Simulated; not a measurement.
RuAs₂: enthalpy against pressure

RuAs₂, Pnnm, a = 5.392 Å, b = 6.127 Å, c = 2.950 Å. The structure is a COD entry; whether it is the stable form wasn't checked. The program: LDA, PAW, 420 eV, Γ-centred 8×6×12 mesh on 6 atoms, Gaussian smearing 0.02 eV; no spin polarisation. Cell and atoms are relaxed at each pressure, and no other structure is tried, so the rows at high pressure may lie past a change of phase. y is the enthalpy over the state at zero pressure; there V0 = 16.245 Å³/atom. The pressures are the targets, met within 0.04 GPa.

| P (GPa) | y (eV/atom) |
| --- | --- |
| -2.0 | -0.2040 |
| 0.0 | 0.0000 |
| 2.0 | 0.2016 |
| 5.0 | ? |
| 10.0 | 0.9876 |
| 20.0 | 1.9309 |
| 40.0 | 3.7173 |

Task: Fit y = c1 P + c2 P² + c3 P³ to the other rows, say what c1 and c2 mean, and predict the missing value.

Result: Least squares on the rows shown. y = 0.10131 P − 0.00026744 P² + 1.4505×10⁻⁶ P³. Since dH/dP = V, c1 is V0: 0.10131 eV/GPa × 160.2 = 16.230 Å³ against 16.245; c2 = −V0/(2B0) gives B0 = 189 GPa, where a Birch–Murnaghan fit to the volumes of the same runs (not shown) gives 175 GPa: a cubic over this range folds the higher terms into c2. At P = 5.0 the fit asked for gives 0.5000 eV/atom. The run gave 0.5000 eV/atom, the same to the digits shown.

Time and hardware: 13 of the runs behind this (inputs of 6 atoms) took 83 s to 4.5 min of wall time each (median 2.9 min), on one thread of Arm Neoverse V1. Among them: LDA cell relaxation, 4.5 min. The hosts were shared, so the times are rough. The program was a development build.
